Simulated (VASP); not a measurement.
Write the native input for VASP 6.6.1 that does the following.

```yaml
Task: band structure
Functional: LAK
Potentials_or_basis: VASP PAW PBE potentials, release 64 (Ti_sv, O)
Cutoff: 520 eV
k_mesh: 10 × 10 × 8
Occupations: fermi-dirac, width 0.05 eV
Spin: no spin polarisation
Further_INCAR_settings: ALGO = Normal; EDIFF = 1e-06; NBANDS = 16
```

The structure of TiO lies in POSCAR:

```
TiO
1.0
    3.0310000000      0.0000000000      0.0000000000
   -1.5155000000      2.6249229989      0.0000000000
    0.0000000000      0.0000000000      3.2377000000
Ti O
1 1
Direct
    0.6666666667      0.3333333333      0.0000000000
    0.0000000000      0.0000000000      0.5000000000
```

The input as run:

INCAR

```
SYSTEM = TiO
PREC = Accurate ; ENCUT = 520
EDIFF = 1E-6 ; ISMEAR = -1
SIGMA = 0.05 ; LREAL = .FALSE.
LASPH = .TRUE. ; NELM = 80
ALGO = Normal ; ISIF = 2
LWAVE = .FALSE. ; LCHARG = .FALSE.
LMAXMIX = 4 ; METAGGA = LAK
LMIXTAU = .TRUE. ; NBANDS = 16
```

KPOINTS

```
regular mesh
0
G
  10 10 8
  0 0 0
```

KPOINTS_OPT

```
path GMKGALHA,LM,KH
15
line-mode
reciprocal
 0.0000000000  0.0000000000  0.0000000000  G
 0.5000000000  0.0000000000  0.0000000000  M

 0.5000000000  0.0000000000  0.0000000000  M
 0.3333333333  0.3333333333  0.0000000000  K

 0.3333333333  0.3333333333  0.0000000000  K
 0.0000000000  0.0000000000  0.0000000000  G

 0.0000000000  0.0000000000  0.0000000000  G
 0.0000000000  0.0000000000  0.5000000000  A

 0.0000000000  0.0000000000  0.5000000000  A
 0.5000000000  0.0000000000  0.5000000000  L

 0.5000000000  0.0000000000  0.5000000000  L
 0.3333333333  0.3333333333  0.5000000000  H

 0.3333333333  0.3333333333  0.5000000000  H
 0.0000000000  0.0000000000  0.5000000000  A

 0.5000000000  0.0000000000  0.5000000000  L
 0.5000000000  0.0000000000  0.0000000000  M

 0.3333333333  0.3333333333  0.0000000000  K
 0.3333333333  0.3333333333  0.5000000000  H
```

Potentials or basis: VASP PAW PBE potentials, release 64 (Ti_sv, O).

Run with:

```bash
$ cat potpaw_PBE.64/Ti_sv/POTCAR potpaw_PBE.64/O/POTCAR > POTCAR
$ mpirun -np 1 vasp_std > vasp.out
```

Results of the run:

```
Pressure                : -35.6 GPa
Band gap on the k mesh  : 0.29 eV, direct
Band gap along the path : 0.29 eV, direct
```

Caveat: the pressure on the cell as given is tens of GPa; the PAW data sets were made with another functional, which shifts forces and pressure a little.

It took 100 s on 1 thread of Intel(R) Xeon(R) Platinum 8488C (Sapphire Rapids), with other jobs on the host, peak memory 0.17 GiB.
